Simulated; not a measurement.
**Deforming LiHg**

```xyz
2
Lattice="3.2870 0.0000 0.0000 0.0000 3.2870 0.0000 0.0000 0.0000 3.2870" Properties=species:S:1:pos:R:3 pbc="T T T"
Li    0.0000    0.0000    0.0000
Hg    1.6435    1.6435    1.6435
```

Atom numbers follow the list: Li1, Hg2.

The cell is COD entry 9008816, as deposited and not checked against the literature; nothing was relaxed.

No spin–orbit coupling, which matters for the heavy atoms here.

Computed with DFT, PBE, all-electron LAPW, scalar-relativistic.

Sampling and basis: a Γ-centred 12×12×12 k mesh, Fermi–Dirac smearing of 0.05 eV, basis error target 0.25 meV/atom, no spin polarisation.

The unchanged cell is at 1.67 GPa.

In a metal, stresses and small energies carry noise from the k mesh.

x, y and z are the Cartesian axes of the cell as listed; fractional coordinates follow a strain, and an engineering shear is twice the off-diagonal strain component.

With equal xy, yz and zx engineering shear strains of -1.5 %: energy change +1 meV/atom; stress change (xx, yy, zz, yz, xz, xy) 0.04, 0.04, 0.04, 0.52, 0.52, 0.52 GPa, compression positive.

Question: With this change (xy engineering shear strain of +1.5 %), what becomes of the energy and stress?

Answer: Energy change under 1 meV/atom; stress change (xx, yy, zz, yz, xz, xy) 0.01, 0.01, 0.02, 0.00, 0.00, -0.50 GPa, compression positive.

Question: With this change (atom 1 (Li) moved by (0.0173, 0.0173, 0.0173) Å), what becomes of the energy and stress and forces?

Answer: Energy change under 1 meV/atom; stress change (xx, yy, zz, yz, xz, xy) 0.01, 0.01, 0.01, 0.01, 0.01, 0.01 GPa, compression positive; change of the force on Li1 (-0.030, -0.030, -0.030) eV/Å.

Question: What force constant does this one finite step give for Li1 along its displacement (all its periodic images move with it)?

Answer: k = −ΔF·u/|u|² = 1.73 eV/Å², so the force pulls the atom back.

Cost: 4 timed runs behind this (inputs of 2 atoms) took 14 to 56 s of wall time each, on one thread of AMD EPYC 9R14 (Zen 4), where recorded. Some hosts were shared, and the program was a development build.
